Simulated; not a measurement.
**MgPd under changes of volume**

One of the cells (15.777 Å³/atom); the others are scaled copies at fixed shape and fractional positions:

```
Pd Mg
1.0
     3.16000    0.00000    0.00000
     0.00000    3.16000    0.00000
     0.00000    0.00000    3.16000
Pd Mg
1 1
Direct
  0.50000 0.50000 0.50000
  0.00000 0.00000 0.00000
```

| Item | Value |
| --- | --- |
| Program | unnamed code |
| Functional | PBE |
| Potentials or basis | all-electron LAPW, scalar-relativistic |
| Cutoff | 237 eV (chosen from the basis error) |
| Basis error allowed | 0.0005 eV/atom |
| k mesh | 8 × 8 × 8 |
| Occupations | fermi-dirac, width 0.05 eV |
| Spin | no spin polarisation |

```csv
volume (Å³/atom),energy over the lowest point (meV/atom),pressure (GPa)
14.831,40.12,10.2
15.146,22.84,7.4
15.462,10.75,4.9
15.777,3.29,2.7
16.093,0.00,0.7
16.408,?,?
16.724,4.25,-2.7
```

**Question.** What does the run at 16.408 Å³/atom give?

**Answer.** Energy over the lowest point 0.45 meV/atom; pressure -1.1 GPa.

Worked out: A Birch-Murnaghan fit of order 3 (a polynomial in V^(-2/3)) to the other rows has its minimum at 16.21 Å³/atom with B0 = V·E''(V) = 93 GPa and B' = 4.6. It gives 0.45 meV/atom at 16.408 Å³/atom, against the run's 0.45, and -dE/dV = -1.1 GPa, against -1.1.

Energies are extrapolated to zero smearing.

The runs don't all hold the same shells in valence.

Timing: 7 timed runs behind this (PBE single point; inputs of 2 atoms) needed 6.8 to 7.7 s of wall time each (median 7.1 s), on one thread of Arm Neoverse V1. Launch command: `dft run input.yaml --threads 1 --pin off --max-ram 3072MiB --backend cpu --events-out ev --progress --plain --runs-dir out`. The hosts were shared with other jobs. The program was a development build.
